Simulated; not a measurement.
Runs of the program on Ni3Pt. Symmetry: Pm-3m, No. 221, cubic system. The conventional cell has a = 3.625 Å, b = 3.625 Å, c = 3.625 Å, α = 90.00°, β = 90.00°, γ = 90.00°. Around Pt (site symmetry m-3m) lie 12 Ni at 2.56 Å. Around Ni (site symmetry 4/mmm) lie 4 Pt at 2.56 Å and 8 Ni at 2.56 Å. The cell comes from a database or a generator and needn't be the stable form of this composition.

| task | level | spin | cutoff (eV) | basis error allowed | gap on the mesh (eV) | pressure (GPa) | moment (μB) | V0 of scaled cells (Å³/atom) | B0 (GPa) |
| --- | --- | --- | --- | --- | --- | --- | --- | --- | --- |
| band structure | LDA | collinear, ferromagnetic start | 285 | 0.002 eV/atom | - | -12.1 | 1.99 | - | - |
| single point | PBEsol | off | 285 | 0.002 eV/atom | none | (a) | - | - | - |
| single point | PBEsol | collinear, ferromagnetic start | 307 | 0.001 eV/atom | none | (c) | 2.08 | - | - |
| equation of state | r2SCAN | collinear, ferromagnetic start | - | 0.002 eV/atom | - | - | - | 11.93 | (b) |
| equation of state | LDA | collinear, ferromagnetic start | - | 0.002 eV/atom | - | - | - | 11.30 | 264 |

Alike in all rows: potentials or basis all-electron LAPW, scalar-relativistic; cell as given; k mesh 7 × 7 × 7; smearing fermi-dirac 0.05 eV.

Estimate the missing entries.

(a) -6.6; (b) 213; (c) -5.0.

A k mesh can miss the band edges, and the runs leave out spin-orbit coupling on Pt.

A gap of «none» marks a metal or a gap under the smearing width.

Not every run made on this cell is shown here.

Wall time of the runs with 4 atoms in the input: PBEsol single point (2 runs), 7.5 to 14 s each; LDA band structure, 21 s; LDA equation of state, 2 min; r2SCAN equation of state, 43 min. They ran on 4 threads of various Arm Neoverse and Intel Xeon processors. The times give a sense of scale, and aren't a controlled comparison. The hosts were shared with other jobs. The program was a development build.
